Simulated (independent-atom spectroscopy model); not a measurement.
Calculated core-loss signals from Born partial cross sections, each subshell integrated from its own tabulated edge; fine structure, white lines and giant resonances are missing. Listed are K, p, d and f edges from 35 to 3200 eV; where a pair is split by more than 0.35 of the window only the lower edge is given, and overlap of windows is ignored. Conditions: 200 keV beam, collection semi-angle 50 mrad, window 100 eV.

**Question.** Every element of the compound shows at least one peak. Which elements are present, and in what ratio?

```tsv
edge (eV)	relative intensity
100	100.0
295	39.2
1116	7.0
```

In this model the signal per atom, relative to the largest, is 0.850 for the peak at 100, 1.00 for the peak at 295.

**Answer.** KGa₃. Assignments: 100 Ga M2,3, 295 K L2,3, 1116 Ga L2,3. Intensity over signal per atom gives Ga 100.0/0.850 ≈ 120, K 39.2/1.00 ≈ 39, in the ratio 3 : 1.
